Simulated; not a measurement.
What a change of settings does: ZrSeS

First run: DFT, PBE, PAW with the program's default frozen-core files, scalar-relativistic.

Command: `dft run input.yaml --threads 1 --pin off --max-ram 3072MiB --backend cpu --events-out ev --progress --plain --runs-dir out` It took 19 s on 1 thread of Arm Neoverse V1 (shared host), peak memory 0.48 GiB.

```yaml
crystal:
  lattice:
    - [3.7500238339, 0.0, 0.0]
    - [-1.8750119169, 3.2476159049, 0.0]
    - [0.0, 0.0, 6.2348208942]
  atoms:
    - { symbol: Zr, position: [-0.08, -0.04, 0.0391018476] }
    - { symbol: Se, position: [0.6666666667, 0.3333333333, 0.75337843] }
    - { symbol: S, position: [0.4133333333, 0.7066666667, 0.2075197324] }
kpoints:
  mp_grid: { grid: [7, 7, 4] }
scf:
  occupations: { method: fermi_dirac, width: 0.03 }
hamiltonian:
  xc: pbe
  pseudopotentials: { kind: paw }
output:
  forces: true
  stress: true
  eigenvalues: true
  efg: { contact_densities: true }
  populations: true
  write_density: true
  write_potential: true
  elf: true
  volumetric_format: npy
```

The cell is Materials Project entry mp-1215215, used as a structure alone.

This run: one bond, the shortest of the undistorted cell, set to 1.952 Å.

It converges in 7 SCF iterations at a pressure of 18.24 GPa, largest force 14.051 eV/Å, cutoff 420 eV.

The input is then changed:

```diff
   occupations: { method: fermi_dirac, width: 0.03 }
+  mixing: { algorithm: broyden, beta: 0.05 }
 hamiltonian:
```

Q: What does the second run give?

A: It converges in 13 SCF iterations at a pressure of 18.24 GPa, largest force 14.051 eV/Å, cutoff 420 eV, free energy 0.0 meV/atom against the first run's.
